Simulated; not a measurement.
# NiSe (Sederholmite) (P6_3/mmc): relaxation of cell and atoms with PBE

Aim: the relaxation of cell and atoms of NiSe (Sederholmite) with PBE.

All numbers are computed with an electronic-structure code; they aren't measurements. Logs are shortened: lines on timing, memory, paths and dates and some standing lists are left out, and cuts for length are marked.

## (1) Starting point

The structure is hexagonal, space group P6_3/mmc (No. 194). Conventional cell: a = 3.661 Å, b = 3.661 Å, c = 5.356 Å, α = 90.00°, β = 90.00°, γ = 120.00°. Se (site symmetry -6m2) is surrounded by 6 Ni at 2.50 Å. Ni (site symmetry -3m) has 6 Se at 2.50 Å and 2 Ni at 2.68 Å as nearest neighbours.

## (2) Relaxation of cell and atoms, PBE, collinear spin, ferromagnetic start

The input, input.yaml:

```yaml
crystal:
  lattice:
    - [3.6613, 0.0, 0.0]
    - [-1.83065, 3.1707788109, 0.0]
    - [0.0, 0.0, 5.3562]
  atoms:
    - { symbol: Se, position: [0.6666666667, 0.3333333333, 0.75] }
    - { symbol: Se, position: [0.3333333333, 0.6666666667, 0.25] }
    - { symbol: Ni, position: [0.0, 0.0, 0.5], spin: 1.0 }
    - { symbol: Ni, position: [0.0, 0.0, 0.0], spin: 1.0 }
hamiltonian:
  xc: pbe
  pseudopotentials: { kind: paw }
magnetization:
  spin_polarized: true
kpoints:
  mp_grid: { grid: [8, 8, 5] }
scf:
  occupations: { method: fermi_dirac, width: 0.05 }
output:
  forces: true
  stress: true
relax:
  f_tol: 0.01
  max_steps: 40
  cell: { stress_tol: 0.05 }
```

Potentials or basis: built-in PAW.

Launch:

```sh
> dft run input.yaml --threads 2 --pin off --max-ram 5632MiB --backend cpu --events-out ev --progress --plain --runs-dir out
```

Standard output:

```text
Warning: RAYON_NUM_THREADS=2 ignored (pool sized by the plan → 2); use --threads N
Engine: dft, x86_64-unknown-linux-gnu
Pseudopotentials: kind: paw
Pseudopotential: Se, paw, valence charge 16, recommended cutoff 420 eV (normal), Se.paw
Pseudopotential: Ni, paw, valence charge 18, recommended cutoff 420 eV (normal), Ni.paw
Functional definition: PBE
  parameter kappa = 0.804
  parameter beta = 0.06672455060314922
  exchange = pbe_x(kappa = kappa, mu = beta*pi^2/3)
  correlation = pbe_c(beta = beta)
Crystal: 4 atoms, lattice volume = 62.181 Å³
Basis set: ecut = 420 eV, 1193 PW (Γ), exchange–correlation on 50×50×72 points (8 copies of the dense FFT grid, shifted against one another)
Bands: 42, of which v1, the nominal top of the filled ones, is band 34 counted from 1 (33 counted from 0)
Symmetry: 24 space group operations
Space group: P63/mmc (ITA 194), of the structure as read, at distance tolerance 4.0e-5 Å
Magnetic group: BNS 194.263 (UNI 1493), of the structure as read, at distance tolerance 4.0e-5 Å
k-points: 30 of 320
Non-local potential: Se, projectors of the file, l = 0: 2, l = 1: 2, l = 2: 3, l = 3: 1
Non-local potential: Ni, projectors of the file, l = 0: 3, l = 1: 2, l = 2: 3, l = 3: 1
PAW form: soft (Blöchl's): semilocal exchange-correlation on the pseudo side does not see the compensation charge
PAW one-centre angular grid: Se, 590 points (default); XC on 64 Gauss nodes
PAW one-centre angular grid: Ni, 590 points (default); XC on 64 Gauss nodes
Initial density: superposition of atomic densities (chi_scale 0.1, normalization cell)
Starting moments: Σ|m| = 2 μB on 2 of 4 sites
Initial wavefunctions: pseudopotential atomic-orbital guess
Functional: x = pbe(κ = 0.804, μ = 0.2195149727645171), c = pbe(β = 0.06672455060314922)
iter 1 solved again at ethr=1.32e-3 eV; its pass at ethr=3.10e-3 eV (dr2=8.97e-1 eV) is discarded
SCF iter   1: F=—  HF=-22614.491322 eV  |F-HF|=—  |Δ(HF+E_count)|=         —  Δρ=4.09e-2 (↑1.25e-2 ↓4.09e-2)  dr2=9.00e-1  dr2_m=1.68e-1  M=1.551 μB ∫|m|=1.565 μB  β_m=0.30  ethr=1.32e-3  ⟨swp⟩=1.1  Hψ=11458  notcnv=0
Mixer restart at iter 1: flushing history
preconditioner: auto → Kerker (q_TF=auto, 2.769 Å⁻¹)  [metal: Δε(μ)=0.010 eV  Ē_g=9.035 eV  σ=0.050 eV  W_gap=0.05  n_scr=22 (ndim 8)  ℏωp=26.6 eV  f_vac=0.000  D(μ)=3.89/eV (n_scr^D=34)]
spin=Collinear: Kerker preconditioning applied to the charge; magnetization (m = ρ↑ − ρ↓) channel mixes plain (no charge-response kernel on spin).
SCF iter   2: F=—  HF=-22616.045970 eV  |F-HF|=—  |Δ(HF+E_count)|=    1.55e0  Δρ=3.73e-2 (↑1.00e-2 ↓3.73e-2)  dr2=7.81e-1  dr2_m=2.00e-1  M=1.388 μB ∫|m|=1.405 μB  β_m=0.65  ethr=1.32e-3  ⟨swp⟩=2.0  Hψ=3379  notcnv=0
SCF iter   3: F=—  HF=-22618.340126 eV  |F-HF|=—  |Δ(HF+E_count)|=    2.29e0  Δρ=2.91e-2 (↑1.45e-2 ↓2.91e-2)  dr2=4.38e-1  dr2_m=2.43e-1  M=0.847 μB ∫|m|=0.879 μB  β_m=0.34  ethr=1.15e-3  ⟨swp⟩=3.0  Hψ=4319  notcnv=0  defer=98
SCF iter   4: F=—  HF=-22618.394539 eV  |F-HF|=—  |Δ(HF+E_count)|=   5.44e-2  Δρ=2.05e-2 (↑2.05e-2 ↓9.07e-3)  dr2=8.96e-2  dr2_m=9.63e-2  M=0.663 μB ∫|m|=0.686 μB  β_m=0.61  ethr=6.44e-4  ⟨swp⟩=2.0  Hψ=3532  notcnv=0  defer=99
SCF iter   5: F=—  HF=-22618.530058 eV  |F-HF|=—  |Δ(HF+E_count)|=         —  Δρ=2.03e-2 (↑1.89e-2 ↓2.03e-2)  dr2=1.37e-2  dr2_m=2.16e-1  M=0.110 μB ∫|m|=0.144 μB  β_m=0.61  ethr=1.32e-4  ⟨swp⟩=2.3  Hψ=4559  notcnv=0  defer=98
Mixer restart at iter 5: flushing history
SCF iter   6: F=—  HF=-22618.530776 eV  |F-HF|=—  |Δ(HF+E_count)|=   7.18e-4  Δρ=1.22e-2 (↑1.22e-2 ↓8.55e-3)  dr2=9.11e-3  dr2_m=6.02e-2  M=0.061 μB ∫|m|=0.084 μB  β_m=0.81  ethr=2.01e-5  ⟨swp⟩=2.5  Hψ=4951  notcnv=0  defer=102
SCF iter   7: F=—  HF=-22618.563546 eV  |F-HF|=—  |Δ(HF+E_count)|=   3.28e-2  Δρ=1.20e-2 (↑7.98e-3 ↓1.20e-2)  dr2=1.58e-1  dr2_m=2.48e-3  M=0.015 μB ∫|m|=0.022 μB  β_m=0.55  ethr=1.34e-5  ⟨swp⟩=2.5  Hψ=5089  notcnv=0  defer=101
SCF iter   8: F=—  HF=-22618.528719 eV  |F-HF|=—  |Δ(HF+E_count)|=   3.48e-2  Δρ=1.86e-3 (↑1.26e-3 ↓1.86e-3)  dr2=6.10e-3  dr2_m=8.81e-5  M=0.005 μB ∫|m|=0.009 μB  β_m=0.78  ethr=1.34e-5  ⟨swp⟩=2.1  Hψ=5241  notcnv=0  defer=100
SCF iter   9: F=—  HF=-22618.527733 eV  |F-HF|=—  |Δ(HF+E_count)|=   9.87e-4  Δρ=4.89e-4 (↑4.22e-4 ↓4.89e-4)  dr2=3.64e-4  dr2_m=9.72e-7  M=-0.000 μB ∫|m|=0.001 μB  β_m=0.89  ethr=8.97e-6  ⟨swp⟩=2.0  Hψ=3288  notcnv=0  defer=100
SCF iter  10: F=—  HF=-22618.527967 eV  |F-HF|=—  |Δ(HF+E_count)|=   2.34e-4  Δρ=5.17e-4 (↑4.96e-4 ↓5.17e-4)  dr2=4.17e-4  dr2_m=8.21e-8  M=-0.000 μB ∫|m|=0.000 μB  β_m=0.89  ethr=5.35e-7  ⟨swp⟩=2.0  Hψ=3288  notcnv=0  defer=100
SCF iter  11: F=—  HF=-22618.527960 eV  |F-HF|=—  |Δ(HF+E_count)|=   7.04e-6  Δρ=1.00e-4 (↑1.00e-4 ↓9.61e-5)  dr2=2.57e-5  dr2_m=7.56e-9  M=0.000 μB ∫|m|=0.000 μB  β_m=0.79  ethr=5.35e-7  ⟨swp⟩=2.2  Hψ=3859  notcnv=0  defer=100
SCF iter  12: F=—  HF=-22618.527956 eV  |F-HF|=—  |Δ(HF+E_count)|=   3.88e-6  Δρ=8.29e-5 (↑8.29e-5 ↓7.44e-5)  dr2=1.03e-5  dr2_m=1.39e-8  M=-0.000 μB ∫|m|=0.000 μB  β_m=0.90  ethr=3.78e-8  ⟨swp⟩=2.0  Hψ=4082  notcnv=0  defer=100
SCF iter  13: F=—  HF=-22618.527960 eV  |F-HF|=—  |Δ(HF+E_count)|=   3.66e-6  Δρ=2.32e-5 (↑2.32e-5 ↓8.54e-6)  dr2=4.03e-7  dr2_m=4.17e-8  M=-0.000 μB ∫|m|=0.000 μB  β_m=0.94  ethr=1.51e-8  ⟨swp⟩=2.0  Hψ=3274  notcnv=0  defer=100
[... 48 lines left out ...]
SCF iter   5: F=—  HF=-22618.540456 eV  |F-HF|=—  |Δ(HF+E_count)|=   1.07e-7  Δρ=4.68e-6 (↑2.31e-6 ↓4.68e-6)  dr2=1.88e-8  dr2_m=2.04e-9  M=-0.000 μB ∫|m|=0.000 μB  β_m=0.65  ethr=4.03e-11  ⟨swp⟩=2.0  Hψ=4459  notcnv=0
SCF iter   6: F=—  HF=-22618.540456 eV  |F-HF|=—  |Δ(HF+E_count)|=   4.21e-8  Δρ=2.47e-6 (↑1.61e-6 ↓2.47e-6)  dr2=8.39e-9  dr2_m=1.30e-10  M=-0.000 μB ∫|m|=0.000 μB  β_m=0.74  ethr=2.76e-11  ⟨swp⟩=2.0  Hψ=3291  notcnv=0
SCF iter   7: F=-22618.540456 eV  HF=-22618.540456 eV  |F-HF|=2.55e-8  |Δ(HF+E_count)|=   1.94e-8  Δρ=3.66e-6 (↑3.58e-6 ↓3.66e-6)  dr2=2.80e-8  dr2_m=2.44e-12  M=-0.000 μB ∫|m|=0.000 μB  ethr=1.23e-11  ⟨swp⟩=2.0  Hψ=8833  notcnv=0
the starting moments were not kept: the SCF closed with an absolute magnetisation of 1.2e-6 μB, where they sum to 2 μB in size (2 sites). That is at most 0.1 of that sum. Measured as dr2_m measures the in/out step, that magnetisation stands 1.2e-12 eV from none, at or under the dr2_threshold of 4.9e-8 eV: it is no larger than a step whose dr2_m would equal this threshold.
SCF 4 converged in 7 iterations: F = -22618.540456 eV  dr2 = 2.80e-8
relax step   4: F+E_penalty+E_count = -22618.54045641 eV  Δ(F+E_penalty+E_count) = -2.329e-5 eV  max|allowed force component| = 2.313e-18 eV/Å  Δτ_max = 0.0000 Å  P = -0.005 GPa  Ω = 62.021 Å³  energy of the carried Pulay correction = +5.236e-5 eV  (7 SCF iters, dr2 threshold 4.92e-8 eV, accepted)
Initial wavefunctions: pseudopotential atomic-orbital guess (no wavefunctions were taken with the density)
iter 1 solved again at ethr=7.06e-8 eV; its pass at ethr=3.10e-3 eV (dr2=4.80e-5 eV) is discarded
SCF iter   1: F=—  HF=-22618.538702 eV  |F-HF|=—  |Δ(HF+E_count)|=         —  Δρ=2.99e-4 (↑2.99e-4 ↓2.99e-4)  dr2=5.30e-6  dr2_m=2.67e-12  M=-0.000 μB ∫|m|=0.000 μB  β_m=0.65  ethr=7.06e-8  ⟨swp⟩=3.0  Hψ=15972  notcnv=0
preconditioner: auto → none  [metal: Δε(μ)=0.025 eV  Ē_g=9.375 eV  σ=0.050 eV  W_gap=0.13  n_scr=8 (ndim 8)  ℏωp=26.7 eV  f_vac=0.021  D(μ)=2.45/eV (n_scr^D=22)]
SCF iter   2: F=—  HF=-22618.540152 eV  |F-HF|=—  |Δ(HF+E_count)|=   1.45e-3  Δρ=1.06e-4 (↑1.06e-4 ↓1.06e-4)  dr2=1.18e-6  dr2_m=1.07e-12  M=-0.000 μB ∫|m|=0.000 μB  β_m=0.55  ethr=7.79e-9  ⟨swp⟩=2.0  Hψ=3426  notcnv=0
SCF iter   3: F=—  HF=-22618.540313 eV  |F-HF|=—  |Δ(HF+E_count)|=   1.61e-4  Δρ=5.43e-5 (↑5.43e-5 ↓5.43e-5)  dr2=1.27e-6  dr2_m=3.78e-13  M=-0.000 μB ∫|m|=0.000 μB  β_m=0.46  ethr=1.74e-9  ⟨swp⟩=2.0  Hψ=4495  notcnv=0
SCF iter   4: F=—  HF=-22618.540352 eV  |F-HF|=—  |Δ(HF+E_count)|=   3.97e-5  Δρ=8.46e-6 (↑8.46e-6 ↓8.45e-6)  dr2=5.40e-8  dr2_m=1.29e-13  M=-0.000 μB ∫|m|=0.000 μB  β_m=0.48  ethr=1.74e-9  ⟨swp⟩=2.0  Hψ=3200  notcnv=0
SCF iter   5: F=—  HF=-22618.540353 eV  |F-HF|=—  |Δ(HF+E_count)|=   7.05e-7  Δρ=3.01e-6 (↑3.01e-6 ↓3.00e-6)  dr2=9.38e-9  dr2_m=8.30e-14  M=-0.000 μB ∫|m|=0.000 μB  β_m=0.62  ethr=7.95e-11  ⟨swp⟩=2.0  Hψ=3070  notcnv=0
SCF iter   6: F=—  HF=-22618.540353 eV  |F-HF|=—  |Δ(HF+E_count)|=   9.04e-8  Δρ=1.16e-6 (↑1.16e-6 ↓1.15e-6)  dr2=2.46e-9  dr2_m=1.39e-14  M=-0.000 μB ∫|m|=0.000 μB  β_m=0.77  ethr=1.38e-11  ⟨swp⟩=2.0  Hψ=3384  notcnv=0
SCF iter   7: F=—  HF=-22618.540356 eV  |F-HF|=—  |Δ(HF+E_count)|=   3.45e-6  Δρ=5.15e-7 (↑5.15e-7 ↓5.13e-7)  dr2=5.53e-10  dr2_m=5.81e-16  M=-0.000 μB ∫|m|=0.000 μB  β_m=0.88  ethr=3.62e-12  ⟨swp⟩=2.0  Hψ=3532  notcnv=0
SCF iter   8: F=—  HF=-22618.540356 eV  |F-HF|=—  |Δ(HF+E_count)|=   1.10e-9  Δρ=1.32e-7 (↑1.32e-7 ↓1.32e-7)  dr2=2.20e-11  dr2_m=2.31e-17  M=0.000 μB ∫|m|=0.000 μB  β_m=0.79  ethr=1.00e-12  ⟨swp⟩=2.0  Hψ=3508  notcnv=0
SCF iter   9: F=-22618.540356 eV  HF=-22618.540356 eV  |F-HF|=1.09e-11  |Δ(HF+E_count)|=  3.27e-11  Δρ=7.17e-8 (↑7.15e-8 ↓7.17e-8)  dr2=9.62e-12  dr2_m=8.48e-18  M=0.000 μB ∫|m|=0.000 μB  ethr=1.00e-12  ⟨swp⟩=3.0  Hψ=9042  notcnv=0
the starting moments were not kept: the SCF closed with an absolute magnetisation of 4.0e-9 μB, where they sum to 2 μB in size (2 sites). That is at most 0.1 of that sum. Measured as dr2_m measures the in/out step, that magnetisation stands 1.5e-17 eV from none, at or under the dr2_threshold of 4.0e-11 eV: it is no larger than a step whose dr2_m would equal this threshold.
SCF 5 converged in 9 iterations: F = -22618.540356 eV  dr2 = 9.62e-12
relax step   5: F+E_penalty+E_count = -22618.54035644 eV  Δ(F+E_penalty+E_count) = +9.997e-5 eV  max|allowed force component| = 1.850e-17 eV/Å  Δτ_max = 0.0000 Å  P = -0.003 GPa  Ω = 62.021 Å³  stress off target by 1.00e-2 GPa  SCF on the basis re-selected at this cell (its energy is not comparable with the rows above)  (9 SCF iters)
basis re-selected at this cell: Δ(F+E_penalty+E_count) = +9.997e-5 eV, ΔP = +0.002 GPa vs the last step (what re-selecting the basis moved, of the pressure what is left beyond the Pulay correction that the steps carried, after the strain that the cell walked since its last selection, with what the two solves' SCF thresholds leave and, on support functions, any second-order correction that the steps lacked; it is no measure of the basis error at this ecutwfc). This SCF's stress stands 1.00e-2 GPa from its target on what of the cell is left free (relax.cell.stress_tol is 5.00e-2 GPa) and its largest allowed force component is 1.85e-17 eV/Å (relax.f_tol is 1.00e-2 eV/Å): within both
SCF converged after 9 iterations
Magnetization: 0.0000 μB (34.0000 up, 34.0000 down)
Absolute magnetization: 0.0000 μB (∫|ρ↑−ρ↓|, with the PAW one-centre terms)
Spin contamination: 0.0000 ħ² per cell (⟨S²⟩ above its minimum at these occupations)
Per-site moments (μB) at R_I (Å): [(2.312650079395185e-10, 1.0331612542595816), (2.3126528037352024e-10, 1.0331612542595818), (1.529539101911921e-9, 1.0331612542595816), (1.5295387839668013e-9, 1.0331612542595818)]
Free energy (F): -22618.540356 eV
Harris-Foulkes:  -22618.540356 eV  (|F-HF|=1.09e-11)
Internal energy: -22618.519577 eV  (E = F + TS)
E sigma→0 (E₀):  -22618.529967 eV
Entropy (-TS):   -0.020780 eV (-5.195 meV/atom)
Fermi energy:    14.112352 eV
--- Per-component energies (eV) ---
  E_band       = -1321.964903
  E_kinetic    = 804.023992
  E_local      = -12147.634280  (includes V_loc(G=0)·N_el)
  E_nonlocal   = 97.324522
  E_hartree    = 5488.295890
  E_xc         = -376.800351
  E_vxc        = -413.662924  (∫ρ·V_xc dr)
  E_paw        = -7096.311729  (= ΣΔE_a)
  E_vpaw       = -638.607522  (= ΣTr[D̂ρ^β])
  E_aug_tail   = -0.000125  (compensation charges beyond the density's cutoff)
  E_ewald      = -9387.417496
  E_smearing   = -0.020780  (= −TS)
  E_closure    = -0.000000  (closes the sum)
  Σ components = -22618.540356   (vs F -22618.540356, Δ=0.00e0)
--- Forces (eV/Å), atoms counted from 1 ---
  atom   1  Se     0.00000000     0.00000000     0.00000000
  atom   2  Se     0.00000000    -0.00000000    -0.00000000
  atom   3  Ni     0.00000000    -0.00000000     0.00000000
  atom   4  Ni    -0.00000000    -0.00000000    -0.00000000
  max |Σ_I F_I| component: 1.68e-29 eV/Å
--- Stress (GPa, compression-positive) ---
       -0.009083      -0.000000      -0.000000
       -0.000000      -0.009083      -0.000000
       -0.000000      -0.000000       0.009996
  P = ⅓ Tr σ = -0.0027 GPa (-0.027 kbar)
--- Relaxed structure (4 steps of the walk, 4 accepted, 1 SCFs on fresh bases) ---
  F+E_penalty+E_count = -22618.54035644 eV   max|allowed force component| = 1.850e-17 eV/Å   (the final SCF, on the basis selected at the relaxed cell)
  cell:  # Å, volume = 62.0214 Å³
    - [3.699133344319257, 1.1124225978137915e-35, 2.966460260836777e-35]
    - [-1.8495666721596284, 3.203543448166565, 1.0857998147832721e-35]
    - [4.339702960433104e-35, 8.679405920866208e-35, 5.233725026255377]
  atoms:
    - { symbol: Se, position: [0.6666666666666667, 0.3333333333333332, 0.7499999999999998] }
    - { symbol: Se, position: [0.33333333333333326, 0.6666666666666666, 0.24999999999999994] }
    - { symbol: Ni, position: [3.561060002160968e-35, 2.7285531215055337e-36, 0.4999999999999999] }
    - { symbol: Ni, position: [3.2289290861531483e-35, 1.142828771181306e-35, -2.3971347153918016e-35] }
```

It took 8.3 s on 2 threads of AMD EPYC 9R45 (Zen 5), shared host; peak memory 0.49 GiB.

Results:

| Item | Value |
| --- | --- |
| Free energy | -22618.5404 eV |
| Relaxed volume | 15.51 Å³/atom |
| Relaxed cell | a = 3.699 Å, b = 3.699 Å, c = 5.234 Å, α = 90.00°, β = 90.00°, γ = 120.00° |
| Space group after relaxing (to 0.05 Å) | P6_3/mmc (No. 194) |
| Energy gained by relaxing | 3.1 meV/atom |
| Ionic steps | 5 |
| Pressure after relaxing | 0.0 GPa |
| Net moment | 0.00 μB per cell |
| Absolute moment | 0.00 μB per cell |

Step by step:
| step | energy change (eV) | largest force (eV/Å) | volume (Å³) |
| --- | --- | --- | --- |
| 1 | 0.0000 | 0.0000 | 62.18 |
| 2 | -0.0104 | 0.0000 | 62.13 |
| 3 | -0.0125 | 0.0000 | 61.99 |
| 4 | -0.0125 | 0.0000 | 62.02 |
| 5 | -0.0124 | 0.0000 | 62.02 |

Final structure:
```yaml
crystal:
  lattice:
    - [3.69913, 0.00000, 0.00000]
    - [-1.84957, 3.20354, 0.00000]
    - [0.00000, 0.00000, 5.23373]
  atoms:
    - { symbol: Se, position: [0.66667, 0.33333, 0.75000] }
    - { symbol: Se, position: [0.33333, 0.66667, 0.25000] }
    - { symbol: Ni, position: [0.00000, 0.00000, 0.50000] }
    - { symbol: Ni, position: [0.00000, 0.00000, 0.00000] }
```

Caveat: the plane-wave basis is chosen anew once the cell has moved, so the energies of steps on either side of that aren't comparable; the starting moments weren't kept.
